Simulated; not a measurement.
K$_{2}$NaCl$_{3}$: what symmetry allows forces and stress to be

```xyz
6
Lattice="-2.2394 2.2817 8.5828 2.2394 -2.2817 8.5828 2.2394 2.2817 -8.5828" Properties=species:S:1:pos:R:3 pbc="T T T"
K     0.0817    0.0000    5.8020
K     0.0817    0.0000   11.3636
Na    0.0912    0.0000    0.0000
Cl   -0.0569    0.0000   14.4125
Cl   -0.0569    0.0000    2.7530
Cl   -0.1410    0.0000    8.5828
```

Theory: DFT PBE, scalar-relativistic, plane waves, PAW.

Settings: cutoff 420 eV, Γ-centred mesh 8×8×8 on the computed 6-atom cell, Gaussian smearing of 0.02 eV; no spin polarisation.

This distorted cell has space group Imm2, with 4 operations.

Question: Without a calculation: in which directions can each atom feel a force?

Answer: A force must be left unchanged by every operation that keeps its atom in place, so it lies in the space that those operations leave fixed. Atoms that the group maps onto each other feel forces of one size.
```json
{"atom": "K1", "site symmetry": "m..", "operations at the site": "2", "equivalent to atom": "1", "allowed force (Cartesian)": "in the plane normal to (0.00, 1.00, 0.00)"}
{"atom": "K2", "site symmetry": "m..", "operations at the site": "2", "equivalent to atom": "1", "allowed force (Cartesian)": "in the plane normal to (0.00, 1.00, 0.00)"}
{"atom": "Na3", "site symmetry": "mm2", "operations at the site": "4", "equivalent to atom": "3", "allowed force (Cartesian)": "along (1.00, 0.00, 0.00)"}
{"atom": "Cl4", "site symmetry": "m..", "operations at the site": "2", "equivalent to atom": "4", "allowed force (Cartesian)": "in the plane normal to (0.00, 1.00, 0.00)"}
{"atom": "Cl5", "site symmetry": "m..", "operations at the site": "2", "equivalent to atom": "4", "allowed force (Cartesian)": "in the plane normal to (0.00, 1.00, 0.00)"}
{"atom": "Cl6", "site symmetry": "mm2", "operations at the site": "4", "equivalent to atom": "6", "allowed force (Cartesian)": "along (1.00, 0.00, 0.00)"}
```

That leaves 6 independent force components of 18, tied by 1 condition that the forces sum to zero, so 5 remain. A relaxation in this cell that keeps the symmetry moves the atoms in these directions alone.

Question: And the stress tensor?

Answer: It must be invariant under the point group, which leaves 3 independent components: yz, xz, xy vanish.

Question: Do the computed values obey this?

Answer: Yes. Forces (eV/Å):
```
K1  -0.095  0.000 -0.462
K2  -0.095  0.000  0.462
Na3  0.042  0.000  0.000
Cl4  0.128  0.000  0.153
Cl5  0.128  0.000 -0.153
Cl6 -0.108  0.000  0.000
```

Stress (GPa, compression positive, xx yy zz yz xz xy): -0.22 -0.43 4.08 0.00 0.00 0.00. The program imposes the same operations on density, forces and stress, so this confirms the analysis and is no independent test of the calculation.

Time and hardware: the PBE single point behind this (6 atoms in its input) took 46 s (wall time) on one thread (processor not recorded). The command was `dft run input.yaml --threads 1 --pin off --max-ram 1331MiB --backend cpu --events-out ev --progress --plain --runs-dir out`. The program was a development build.
